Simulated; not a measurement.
**SrPd under changes of volume**

One of the cells (27.255 Å³/atom); the others are scaled copies at fixed shape and fractional positions:

```
Pd Sr
1.0
     2.12616   -5.66968    0.00000
     2.12616    5.66968    0.00000
     0.00000    0.00000    4.52184
Pd Sr
2 2
Direct
  0.42941 0.57059 0.25000
  0.57059 0.42941 0.75000
  0.13931 0.86069 0.25000
  0.86069 0.13931 0.75000
```

The cell comes from a database or a generator and needn't be the stable form of this composition.

```yaml
Program: an electronic-structure code
Functional: PBE
Potentials_or_basis: built-in PAW
Cutoff: "420 eV (not typed: the program's choice for these potentials)"
k_mesh: 7 × 7 × 6
Occupations: fermi-dirac, width 0.05 eV
Spin: no spin polarisation
```

```tsv
volume (Å³/atom)	energy over the lowest point (meV/atom)	pressure (GPa)	largest force (eV/Å)
25.619	?	?	?
26.164	15.00	3.1	0.225
26.710	6.43	2.0	0.158
27.255	1.55	0.9	0.099
27.800	0.00	0.0	0.046
28.345	1.43	-0.8	0.058
28.890	5.56	-1.6	0.093
```

Problem. What does the run at 25.619 Å³/atom give?

Solution. Energy over the lowest point 27.68 meV/atom; pressure 4.4 GPa; largest force 0.300 eV/Å.

Worked out: A Birch-Murnaghan fit of order 3 (a polynomial in V^(-2/3)) to the other rows has its minimum at 27.80 Å³/atom with B0 = V·E''(V) = 45 GPa and B' = 4.3 at fixed shape and positions, which overstates the stiffness. It gives 27.65 meV/atom at 25.619 Å³/atom, against the run's 27.68, and -dE/dV = 4.4 GPa, against 4.4.

Energies are extrapolated to zero smearing.

Cost: 7 timed runs behind this (PBE single point; inputs of 4 atoms) needed 6 to 8.9 s of wall time each (median 6.6 s), on 2 threads of Arm Neoverse V1. Launch command: `dft run input.yaml --threads 2 --pin off --max-ram 5120MiB --backend cpu --events-out ev --progress --plain --runs-dir out`. The hosts were shared, so the times are rough. The program was a development build.
